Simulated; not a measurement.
**A plane-wave run on YTiGe**

input.yaml

```yaml
crystal:
  lattice:
    - [4.045032, 0.0, 0.0]
    - [0.0, 4.045032, 0.0]
    - [0.0, 0.0, 7.622524]
  atoms:
    - { symbol: "Y", position: [0.25, 0.25, 0.658] }
    - { symbol: "Y", position: [0.75, 0.75, 0.342] }
    - { symbol: Ge, position: [0.25, 0.25, 0.257] }
    - { symbol: Ge, position: [0.75, 0.75, 0.743] }
    - { symbol: Ti, position: [0.75, 0.25, 0.0] }
    - { symbol: Ti, position: [0.25, 0.75, 0.0] }
  symmetry: { tolerance: 0.0003 }
kpoints:
  mp_grid: { grid: [8, 8, 5], shift: [0, 0, 0] }
  band_path:
    path:
      - [0.0, 0.0, 0.0]
      - [0.0, 0.5, 0.0]
      - [0.5, 0.5, 0.0]
      - [0.0, 0.0, 0.0]
      - [0.0, 0.0, 0.5]
      - [0.0, 0.5, 0.5]
      - [0.5, 0.5, 0.5]
      - [0.0, 0.0, 0.5]
      - [0.0, 0.5, 0.0]
      - [0.0, 0.5, 0.5]
      - [0.5, 0.5, 0.0]
    npoints: 6
magnetization:
  spin_polarized: false
scf:
  occupations: { method: fermi_dirac }
  lower_state_search: "off"
  max_iter: 200
hamiltonian:
  pseudopotentials: { kind: paw }
  xc: pbe
basis:
  ecutwfc: 420
  fft_grid_basis: typed
output:
  forces: true
  stress: true
  eigenvalues: true
  bader: true
  populations: true
  elf: true
  write_potential: true
  volumetric_format: npy
  dos:
    e_range: [-12, 8]
    de: 0.05
    projected: { site_lists: { Ge: [Ge], Ti: [Ti], "Y": ["Y"] } }
checkpoint:
  read: saved_state
```

The run starts from an earlier solution of this cell. 

Excerpt of what it printed:

```
Pseudopotentials: kind: paw
Pseudopotential: Y, paw, valence charge 11, recommended cutoff 420 eV (normal), Y.paw
Pseudopotential: Ge, paw, valence charge 14, recommended cutoff 420 eV (normal), Ge.paw
Pseudopotential: Ti, paw, valence charge 12, recommended cutoff 420 eV (normal), Ti.paw
Functional definition: PBE
  exchange = pbe_x(kappa = kappa, mu = beta*pi^2/3)
  correlation = pbe_c(beta = beta)
Crystal: 6 atoms, lattice volume = 124.722 Å³
Basis set: ecut = 420 eV, 2457 PW (Γ), exchange–correlation on 60×60×108 points (8 copies of the dense FFT grid, shifted against one another)
Bands: 45, of which v1, the nominal top of the filled ones, is band 37 counted from 1 (36 counted from 0)
Symmetry: 16 space group operations
Space group: P4/nmm (ITA 129), of the structure as read, at distance tolerance 1.5e-3 Å
k-points: 45 of 320
Initial density: read from a saved state, or passed on in memory by an earlier SCF of this step, an earlier step, the calling program or the single point that the run made first
Functional: x = pbe(κ = 0.804, μ = 0.2195), c = pbe(β = 0.0667)
SCF iter   1: F=—  Δρ=6.54e-4  dr2=3.28e-4
SCF iter   2: F=—  Δρ=3.60e-4  dr2=1.14e-4
SCF iter   3: F=—  Δρ=9.27e-5  dr2=1.69e-5
SCF iter   4: F=—  Δρ=4.33e-5  dr2=3.08e-6
SCF iter   5: F=—  Δρ=1.86e-5  dr2=3.38e-7
SCF iter   6: F=-21290.9502 eV  Δρ=2.72e-6  dr2=8.81e-9
Free energy (F): -21290.9502 eV
Harris-Foulkes:  -21290.9502 eV  (|F-HF|=4.74e-9)
Internal energy: -21290.7540 eV  (E = F + TS)
E sigma→0 (E₀):  -21290.8521 eV
Entropy (-TS):   -0.1962 eV (-32.701 meV/atom)
Fermi energy:    11.8519 eV
--- Forces (eV/Å), atoms counted from 1 ---
  atom   1  Y      0.0000     0.0000    -0.0871
  atom   2  Y      0.0000     0.0000     0.0871
  atom   3  Ge     0.0000     0.0000    -0.6439
  atom   4  Ge     0.0000     0.0000     0.6439
  atom   5  Ti     0.0000     0.0000     0.0000
  atom   6  Ti     0.0000     0.0000     0.0000
--- Stress (GPa, compression-positive) ---
        1.1809       0.0000       0.0000
        0.0000       1.1809       0.0000
        0.0000       0.0000       1.1566
  P = ⅓ Tr σ = 1.1728 GPa (11.728 kbar)
--- Löwdin populations: 6 sites ---
  site symbol       q [e]
     0      Y     10.6681
     1      Y     10.6681
     2     Ge     14.6917
     3     Ge     14.6917
     4     Ti     11.4748
     5     Ti     11.4748
  spilling = 0.0045 (of n_electrons = 74.0000)
--- Bader charges: 6 sites ---
  site symbol  charge [e]  shift [e]
     0      Y      1.4221     0.0000
     1      Y      1.4221     0.0000
     2     Ge     -1.9978     0.0029
     3     Ge     -1.9977     0.0029
     4     Ti      0.5757     0.0029
     5     Ti      0.5757     0.0029
```

Origin: a database entry at a rescaled volume.

The run behind this (6 atoms in its input) took 61 s (wall time) on one thread (processor not recorded). The program was a development build.
